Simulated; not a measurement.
# In2O3 with La replacing In — gradients around a point defect

Defect: La replacing In, neutral cell, 40 atoms; a supercell of In2O3 (corundum type, R-3c) built from a structure deposited in the COD, with the ions relaxed around the defect (PBE).

Space group R3:H (No. 146); a = 10.9740, c = 14.5100 Å, γ = 120.00°.

```csv
site,Wyckoff,site symmetry,x,y,z
La,3a,3.,0.0000,0.0000,0.3769
In2,9b,1,0.1668,0.8326,0.6916
In5,3a,3.,0.0000,0.0000,0.1453
In6,9b,1,0.1701,0.8296,0.4766
In9,3a,3.,0.0000,0.0000,0.6435
In10,9b,1,0.8321,0.1698,0.3078
In13,3a,3.,0.0000,0.0000,0.8589
In14,9b,1,0.8328,0.1697,0.5242
O17,9b,1,0.8184,0.9824,0.5785
O18,9b,1,0.3133,0.4815,0.5834
O19,9b,1,0.1530,0.1497,0.2485
O20,9b,1,0.3131,0.9796,0.5844
O29,9b,1,0.2070,0.0176,0.4165
O30,9b,1,0.6835,0.5132,0.4156
O31,9b,1,0.8517,0.8568,0.7507
O32,9b,1,0.6869,0.0166,0.4141
```

One atom of each set is listed; the run and its k-mesh use a cell of 40 atoms with edges of 7.97, 7.97, 7.97 Å.

Level of theory: DFT, PBE, plane waves and PAW, scalar-relativistic, 420 eV cutoff, Γ-centred 3×3×3 k-points, Fermi–Dirac smearing 0.01 eV.

V_zz is the principal component of the electric field gradient with the largest magnitude, η = (V_xx − V_yy)/V_zz and C_Q = eQV_zz/h.

Moments used: Q(139La) = 206.0 mb; Q(17O) = -25.58 mb; Q(115In) = 772.0 mb.

The last gradient column comes from a run on the pure host: its own cell of 10 atoms at the same lattice, PBE, 6×6×6 k-points, ions relaxed with PBE. Small differences can come from the two k-meshes. Its pressure is 8 GPa.

Problem. List the sites by distance from the defect with their parameters.

Solution. The run is not spin-polarised.

```json
{"site": "La", "atoms alike": "1", "distance (Å)": "0.00", "to the next image (Å)": "7.97", "V_zz (10²¹ V/m²)": "18.82", "η": "0.00", "C_Q (MHz)": "93.7", "V_zz (η) in the pure host": "In 4.81 (0.00)"}
{"site": "O29", "atoms alike": "3", "distance (Å)": "2.26", "to the next image (Å)": "6.18", "V_zz (10²¹ V/m²)": "-6.11", "η": "0.80", "C_Q (MHz)": "3.78", "V_zz (η) in the pure host": "-4.41 (0.56)"}
{"site": "O19", "atoms alike": "3", "distance (Å)": "2.50", "to the next image (Å)": "5.81", "V_zz (10²¹ V/m²)": "-6.09", "η": "0.65", "C_Q (MHz)": "3.76", "V_zz (η) in the pure host": "-4.41 (0.56)"}
{"site": "In5", "atoms alike": "1", "distance (Å)": "3.36", "to the next image (Å)": "6.51", "V_zz (10²¹ V/m²)": "3.94", "η": "0.00", "C_Q (MHz)": "73.6", "V_zz (η) in the pure host": "4.81 (0.00)"}
{"site": "In10", "atoms alike": "3", "distance (Å)": "3.36", "to the next image (Å)": "6.62", "V_zz (10²¹ V/m²)": "4.94", "η": "0.55", "C_Q (MHz)": "92.2", "V_zz (η) in the pure host": "4.81 (0.00)"}
{"site": "O17", "atoms alike": "3", "distance (Å)": "3.49", "to the next image (Å)": "5.26", "V_zz (10²¹ V/m²)": "-3.91", "η": "0.67", "C_Q (MHz)": "2.42", "V_zz (η) in the pure host": "-4.41 (0.56)"}
{"site": "In6", "atoms alike": "3", "distance (Å)": "3.54", "to the next image (Å)": "6.45", "V_zz (10²¹ V/m²)": "4.76", "η": "0.58", "C_Q (MHz)": "88.9", "V_zz (η) in the pure host": "4.81 (0.00)"}
{"site": "O32", "atoms alike": "3", "distance (Å)": "3.57", "to the next image (Å)": "5.60", "V_zz (10²¹ V/m²)": "-4.82", "η": "0.49", "C_Q (MHz)": "2.98", "V_zz (η) in the pure host": "-4.41 (0.56)"}
{"site": "In14", "atoms alike": "3", "distance (Å)": "3.85", "to the next image (Å)": "4.14", "V_zz (10²¹ V/m²)": "5.69", "η": "0.95", "C_Q (MHz)": "106", "V_zz (η) in the pure host": "4.81 (0.00)"}
{"site": "In9", "atoms alike": "1", "distance (Å)": "3.87", "to the next image (Å)": "6.41", "V_zz (10²¹ V/m²)": "1.93", "η": "0.00", "C_Q (MHz)": "36.0", "V_zz (η) in the pure host": "4.81 (0.00)"}
{"site": "O20", "atoms alike": "3", "distance (Å)": "4.29", "to the next image (Å)": "4.66", "V_zz (10²¹ V/m²)": "-4.16", "η": "0.37", "C_Q (MHz)": "2.58", "V_zz (η) in the pure host": "-4.41 (0.56)"}
{"site": "O30", "atoms alike": "3", "distance (Å)": "4.67", "to the next image (Å)": "4.73", "V_zz (10²¹ V/m²)": "-4.24", "η": "0.82", "C_Q (MHz)": "2.62", "V_zz (η) in the pure host": "-4.41 (0.56)"}
{"site": "O18", "atoms alike": "3", "distance (Å)": "5.23", "to the next image (Å)": "5.53", "V_zz (10²¹ V/m²)": "-4.46", "η": "0.50", "C_Q (MHz)": "2.76", "V_zz (η) in the pure host": "-4.41 (0.56)"}
{"site": "In13", "atoms alike": "1", "distance (Å)": "6.69", "to the next image (Å)": "6.69", "V_zz (10²¹ V/m²)": "4.81", "η": "0.00", "C_Q (MHz)": "89.9", "V_zz (η) in the pure host": "4.81 (0.00)"}
```

The nearest sites are listed, then the nearest (where missing) and the farthest of each element: 14 of 16 sites, with |V_zz| up to 5.90 on the others.

Against the pure host, among the host's own atoms, the gradient tensor moves most on O29 at 2.26 Å, by 7.46 along its most changed direction (V_zz from -4.41 to -6.11, now along another axis); on In13, the farthest listed (6.69 Å), it moves by 0.00. On O29 the largest value lies along another axis than in the host, so the two V_zz can't be compared directly.

The impurity has 6 O at 2.26–2.50 Å.

The defect repeats with the cell of 40 atoms, so it feels its images. In14, O20, O30, O18 and In13 lie about as near to a second image as to the first, so V_zz and η there (zeros too) aren't those beside a lone defect. The relaxation keeps the site symmetry 3 of the start, so the impurity can move only along its axis; a start off the site could end lower. Without spin–orbit coupling (the program notes it for In and La) the gradients can shift by some per cent, and by up to a factor of two, as the program warns. The cell keeps the host's lattice, and with the defect in it the PBE pressure is 12 GPa. Where η is near 1 the sign of V_zz means little.

The relaxation (8 steps) took 12 min of wall time (12 min of CPU time) and 1.4 GiB at its peak, on 1 thread of Intel Xeon Platinum 8259CL CPU @ 2.50GHz (Skylake/Cascade Lake) (x86_64; 40 cores open to the job, memory cap 3.0 GiB, no GPU), a shared host with a load of 0.8 a core.
